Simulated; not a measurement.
## Electron masses and the choice of a transistor channel

Plane-wave DFT, PBE, scalar-relativistic PAW potentials, cutoff 420 eV, no spin-orbit coupling; no spin polarisation. Relaxed crystals whose conduction band edge is a single valley at Γ; masses by central differences along the Cartesian axes of the standard setting.

| crystal | gap (eV) | gap kind | m_x | m_y | m_z (mₑ) |
| --- | --- | --- | --- | --- | --- |
| MgO (Fm-3m) | 4.46 | direct | 0.337 | 0.337 | 0.337 |
| ZnSe (F-43m) | 1.15 | direct | 0.0906 | 0.0906 | 0.0906 |
| AlN (P6_3mc) | 4.03 | direct | 0.296 | 0.296 | 0.282 |
| ZnO (P6_3mc) | 0.74 | direct | 0.137 | 0.137 | 0.138 |
| InGaO₃ (P6_3/mmc) | 1.34 | indirect | 0.19 | 0.19 | 0.16 |

Q: Take a film 7 nm thick, normal along z, current along x, at 300 K. Work out the injection velocity, the density-of-states capacitance and the confinement shift.

A: For a non-degenerate gas v_T = √(2k_BT/πm_x) = 5.38×10⁶ cm/s ÷ √(m_x/mₑ); one valley with both spins has C_Q = e²√(m_x m_y)/πħ² = 66.9 μF/cm² × √(m_x m_y)/mₑ; hard walls lift the first subband by ħ²π²/(2m_z t²) = 376 meV nm² ÷ (t² m_z/mₑ).
| crystal | v_T (10⁷ cm/s) | C_Q (μF/cm²) | shift (meV) |
| --- | --- | --- | --- |
| MgO (Fm-3m) | 0.93 | 22.5 | 23 |
| ZnSe (F-43m) | 1.79 | 6.1 | 85 |
| AlN (P6_3mc) | 0.99 | 19.8 | 27 |
| ZnO (P6_3mc) | 1.45 | 9.2 | 56 |
| InGaO₃ (P6_3/mmc) | 1.23 | 12.7 | 48 |

Q: With a gate oxide of 1 nm equivalent thickness (3.45 μF/cm²), which gives the most current per gate overdrive in the ballistic limit?

A: The gate capacitance is the series value C_G = 1/(1/C_ox + 1/C_Q), and the current goes as C_G v_T: ZnSe (F-43m) 1.00, ZnO (P6_3mc) 0.93, InGaO₃ (P6_3/mmc) 0.85, AlN (P6_3mc) 0.74, MgO (Fm-3m) 0.71 (relative). For an isotropic mass C_G v_T peaks where C_Q = C_ox, at about 0.05 mₑ. This measure doesn't part those within 10 % of the top value: ZnSe (F-43m), ZnO (P6_3mc). C_Q is the degenerate value and v_T the non-degenerate one; at high drain bias only forward-going states fill, which halves C_Q, while degeneracy raises the velocity, so values within about 10 % of each other aren't ranked. Scattering and the charge centroid are left out, and so are side valleys, which confinement lifts less and can make the lowest. Members with gaps over 3 eV here are hard to dope and contact. Where the shift is under 25 meV (MgO (Fm-3m)) higher subbands (the second lies three shifts above the first) fill in part at 300 K, so C_Q is larger than given. Semilocal functionals give gaps too small and so, as a rule, masses too light.

Cost: about 5.5 core-minutes for the runs cited, on AMD EPYC 9R45 (Zen 5), Arm Neoverse V1, Arm Neoverse V2 (shared hosts).